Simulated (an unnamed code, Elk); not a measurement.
NbRh (P4/mmm): two all-electron programs compared

```
CELL_PARAMETERS angstrom
2.84200 0.00000 0.00000
0.00000 2.84200 0.00000
0.00000 0.00000 3.80900
ATOMIC_POSITIONS crystal
Nb 0.00000 0.00000 0.00000
Rh 0.50000 0.50000 0.50000
```

Cell and positions are as listed in the database, not relaxed. Both programs use LDA, scalar-relativistic bands, a 10×10×8 mesh for the density and a 16×16×12 mesh for the levels. Elk 11.2.3 with local patches: APW+lo, RKmax 7.5, extra and conduction local orbitals on the fine mesh. The unnamed code: LAPW with a basis error target of 1 meV/atom.

Question: How do the interband spectra along x compare, as means of ε₂ over windows of 3 eV (independent particles; Gaussian lines of σ = 0.15 eV in the unnamed code, Lorentzian lines of half width 0.19 eV in Elk)?

Answer: 

```csv
window (eV),Elk,unnamed code,unnamed code/Elk
3 to 6,13.15,13.24,1.01
6 to 9,3.51,3.19,0.91
9 to 12,2.07,2.00,0.97
12 to 15,1.96,1.93,0.98
15 to 18,2.62,2.72,1.04
```

Lorentzian tails move some weight between windows, most of all next to a gap or a strong peak.

Question: And the Drude plasma energy along x?

Answer: Elk's sum at the mesh points (smearing 0.19 eV) gives 7.64 eV, the unnamed code's at the mesh points (smearing 0.027 eV) 8.11 eV, and a sum over the unnamed code's slopes with each state quadratic over its cell 7.89 eV. Sums at mesh points hang on mesh and smearing, so their spread is mostly sampling and not basis.

Caveats: these sums move with the mesh, by several per cent and more for small sheets.

Wall time of the runs with 2 atoms in the input: LDA band structure in the unnamed code, 1.7 min on one thread of AMD EPYC 9R45 (Zen 5). The hosts were shared with other jobs. The unnamed code was a development build.
